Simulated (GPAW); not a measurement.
**NbC (Niobocarbide): band structure with r4SCAN**

NbC (Niobocarbide):

```xyz
2
Lattice="0.0000 2.2346 2.2346 2.2346 0.0000 2.2346 2.2346 2.2346 0.0000" Properties=species:S:1:pos:R:3 pbc="T T T"
Nb    0.0000    0.0000    0.0000
C     2.2346    2.2346    2.2346
```

```yaml
Program: GPAW 26.7.0
Task: band structure
Functional: r4SCAN
Potentials_or_basis: GPAW PAW data sets (gpaw-data 1.2.1)
Cutoff: 800 eV
Basis: pw
k_mesh: 8 × 8 × 8
Occupations: fermi-dirac, width 0.05 eV
Spin: spin-orbit coupling, no magnetisation
Maxiter: 150
Band_path: GXWKGLUWLK,UX
Band_points: 60
spin_axis_theta_degrees: 90
spin_axis_phi_degrees: 0
Soc_after_scf: second variation without the xc potential
```

* Pressure: 0.6 GPa
* Band gap along the path: none (metal or under the smearing width)

Levels at the corners of the path, in eV from the Fermi level:
| point | band 15 | band 16 | band 17 | band 18 | band 19 | band 20 |
| --- | --- | --- | --- | --- | --- | --- |
| Γ | -1.44 | -1.44 | -0.53 | -0.53 | -0.45 | -0.45 |
| X | -1.72 | -1.72 | -1.57 | -1.57 | 1.78 | 1.78 |
| W | -4.70 | -4.70 | 1.45 | 1.45 | 1.45 | 1.45 |
| K | -3.95 | -3.95 | -0.47 | -0.47 | 2.44 | 2.44 |
| Γ | -1.44 | -1.44 | -0.53 | -0.53 | -0.45 | -0.45 |
| L | -5.62 | -5.62 | 2.07 | 2.07 | 2.07 | 2.07 |
| U | -3.95 | -3.95 | -0.47 | -0.47 | 2.44 | 2.44 |
| W | -4.70 | -4.70 | 1.45 | 1.45 | 1.45 | 1.45 |
| L | -5.62 | -5.62 | 2.07 | 2.07 | 2.07 | 2.07 |
| K | -3.95 | -3.95 | -0.47 | -0.47 | 2.44 | 2.44 |
| U | -3.95 | -3.95 | -0.47 | -0.47 | 2.44 | 2.44 |
| X | -1.72 | -1.72 | -1.57 | -1.57 | 1.78 | 1.78 |

Run time: 81 s on 1 thread of Arm Neoverse V2, with other jobs on the host, peak memory 0.38 GiB.

Caveat: spin-orbit coupling was added after a scalar SCF, so levels and gaps hold it while energy, forces, pressure and moments don't; this program's spin-orbit splittings come out too wide for heavy elements; the PAW data sets were made with another functional, which shifts forces and pressure a little.
